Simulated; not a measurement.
Space group P6_3mc (No. 186). a = 4.042 Å, b = 4.042 Å, c = 6.641 Å, α = 90.00°, β = 90.00°, γ = 120.00°
```json
{"atom": "Al", "site": "2b", "symmetry": "3m.", "x": "0.3333", "y": "0.6667", "z": "0.0007"}
{"atom": "As", "site": "2b", "symmetry": "3m.", "x": "0.3333", "y": "0.6667", "z": "0.3753"}
```

Equation of state of this AlAs structure (not necessarily the ground state), with shape and atoms relaxed at each volume where symmetry leaves them free. These are results of DFT PBE, scalar-relativistic, plane waves, PAW, not measurements.

Plane waves to 420 eV, a k mesh through Γ of 9×9×4 on the computed 4-atom cell and Gaussian smearing (0.02 eV); no spin polarisation.

| V (Å³/atom) | E − E(largest V) (meV/atom) | P (GPa) | gap on mesh (eV) |
| --- | --- | --- | --- |
| 20.669 | 47.76 | 11.29 | 1.72 |
| 21.373 | 6.04 | 7.77 | 1.75 |
| 22.078 | -21.36 | 4.77 | 1.77 |
| 22.782 | -36.52 | 2.20 | 1.79 |
| 23.487 | -41.28 | 0.02 | 1.69 |
| 24.192 | -37.15 | -1.85 | 1.56 |
| 24.896 | -25.44 | -3.43 | 1.35 |
| 25.836 | 0.00 | -5.18 | 1.08 |

Question: Fit a third-order Birch–Murnaghan equation to E(V).

Answer: V0 = 23.49 Å³/atom, B0 = 67 GPa, B0' = 4.3.

This wurtzite form isn't the usual stable structure of the compound.

Wall time of the runs with 4 atoms in the input, where recorded: PBE fixed-volume relaxation (7 runs), 10 to 18 s each; PBE cell relaxation, 24 s. They ran on one thread of Arm Neoverse V2. Each time covers all that its run computed. The hosts were shared, and the program was a development build.
